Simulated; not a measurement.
BaTiO3 with Sc replacing Ba: what each run costs

BaTiO3 with Sc replacing Ba, cell charge +1. Cell: 40 atoms, space group Pm-3m, a = 8.012 Å, b = 8.012 Å, c = 8.012 Å, α = 90.00°, β = 90.00°, γ = 90.00°.

All runs are DFT with the program on 1 thread of Arm Neoverse V1 (aarch64; 8 cores open to the job, memory cap 3.0 GiB, no GPU), a shared host.

(1) Rank the runs by wall time, shortest first.
A. single point, PBE, 420 eV, 3×3×3 k-points, smearing 0.01 eV
B. relaxation of the ions, PBE, 420 eV, 3×3×3 k-points, smearing 0.01 eV
C. single point at relaxed positions, r2SCAN, 500 eV, 3×3×3 k-points, smearing 0.01 eV

Answers

(1) A (66 s, 1.1 GiB), C (2.1 min, 2.1 GiB), B (3.2 min, 1.2 GiB).
